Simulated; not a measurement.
# ReB2 (P6_3/mmc): a single-point run

Wanted: a converged single-point run for ReB2 (P6_3/mmc), and a check of what comes out. The structure is shown as the input types it.

Program: an electronic-structure code. Level of theory: DFT PBE, spin-orbit coupling, plane waves, PAW. These are calculated values, not measurements.

3 further runs of the same task are left out: 2 that didn't finish, 1 set aside as unsound or not needed.

### Step 1. The structure to begin with

The structure is hexagonal, space group P6_3/mmc (No. 194). Conventional cell: a = 2.909 Å, b = 2.909 Å, c = 7.497 Å, α = 90.00°, β = 90.00°, γ = 120.00°. Re (site symmetry -6m2) has 8 B at 2.23 to 2.26 Å as nearest neighbours. Around B (site symmetry 3m) lie 3 B at 1.82 Å and 4 Re at 2.23 to 2.26 Å.

Structure file:

```
Re B
1.0
     2.90910    0.00000    0.00000
    -1.45455    2.51936    0.00000
     0.00000    0.00000    7.49706
Re B
2 4
Direct
  0.33333 0.66667 0.25000
  0.66667 0.33333 0.75000
  0.33333 0.66667 0.54743
  0.66667 0.33333 0.04743
  0.33333 0.66667 0.95257
  0.66667 0.33333 0.45257
```

### Step 2. The calculation

Contents of input.yaml:

```yaml
crystal:
  lattice:
    - [2.909103410699, -2.886734371859e-11, 0.0]
    - [-1.454551705324, 2.519357455916, 0.0]
    - [0.0, 0.0, 7.4970581277]
  atoms:
    - { symbol: Re, position: [0.3333333333333, 0.6666666666667, 0.25] }
    - { symbol: Re, position: [0.6666666666667, 0.3333333333333, 0.75] }
    - { symbol: B, position: [0.3333333333333, 0.6666666666667, 0.54743257] }
    - { symbol: B, position: [0.6666666666667, 0.3333333333333, 0.04743257] }
    - { symbol: B, position: [0.3333333333333, 0.6666666666667, 0.95256743] }
    - { symbol: B, position: [0.6666666666667, 0.3333333333333, 0.45256743] }
basis:
  ecutwfc: 420
  ecutrho_ratio: 4
kpoints:
  mp_grid: { grid: [12, 12, 4] }
hamiltonian:
  xc: pbe
scf:
  occupations: { method: gaussian, width: 0.05 }
  convergence: { dr2_threshold: 1.0e-14 }
  max_iter: 50
output:
  forces: true
  stress: true
magnetization:
  noncollinear: true
  spin_orbit: true
```

The run is started by

```
> dft run input.yaml --threads 4 --pin off --max-ram 7168MiB --backend cpu --events-out ev --progress --plain --runs-dir out
```

Q: Will this input give a usable result? If not, why, and what should change?

This run ends as converged. Convergence says nothing about whether the input makes sense.

In the input, scf.convergence.dr2_threshold is 1.0e-14. What could go wrong: threshold needlessly tight. Once met, so tight a threshold does no harm; it costs cycles.

To check: delete scf.convergence.dr2_threshold (the default then holds).

Of two timed runs behind this (inputs of 6 atoms), the shorter took 11 s of wall time and the longer 99 s, on 4 threads of Arm Neoverse V1. The hosts were shared, and the program was a development build.
